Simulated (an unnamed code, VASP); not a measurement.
**ZrS: VASP beside the unnamed code**

```
CELL_PARAMETERS angstrom
0.00000 2.58459 2.58459
2.58459 0.00000 2.58459
2.58459 2.58459 0.00000
ATOMIC_POSITIONS crystal
Zr 0.00000 0.00000 0.00000
S 0.50000 0.50000 0.50000
```

Alike in both runs: functional PBEsol; k mesh 14 × 14 × 14; occupations fermi-dirac, width 0.15 eV; no spin polarisation.

The unnamed code relaxed the structure, and its values are those at the end. VASP's run is a single point on that final structure, the one shown.

```csv
,VASP,unnamed code
version,VASP 6.6.1,unnamed code
potentials or method,"VASP PAW PBE potentials, release 64 (Zr_sv, S)","scalar-relativistic, plane waves, PAW"
plane-wave cutoff (eV),520,420
valence electrons in the cell,18,18
```

```csv
,VASP,unnamed code,unnamed code less VASP
gap on the k mesh at the Fermi level (eV),none,none,-
pressure (GPa),0.2,0.0,-0.24
```

A gap of «none» marks a metal or a gap that the smearing closes. With one functional, cell and mesh, what is left measures potentials, basis and numerics.

Caveats: the PAW data sets were made with another functional, which shifts forces and pressure a little (VASP).

Cost of the runs:

|  | VASP | unnamed code |
| --- | --- | --- |
| wall time | not given | 8.8 s |
| run on | 1 core | 1 thread |
| processor | Intel Xeon 6975P-C (Granite Rapids) | Arm Neoverse V2 |
| launch command | `mpirun -np 1 vasp_std > vasp.out` | `dft run input.yaml --threads 1 --pin off --max-ram 3072MiB --backend cpu --events-out ev --progress --plain --runs-dir out` |

Each time is that of a single run on a shared host, so it is rough. The unnamed code's time covers its whole relaxation, of 4 steps. The unnamed code was a development build. These times show the scale of the cost.
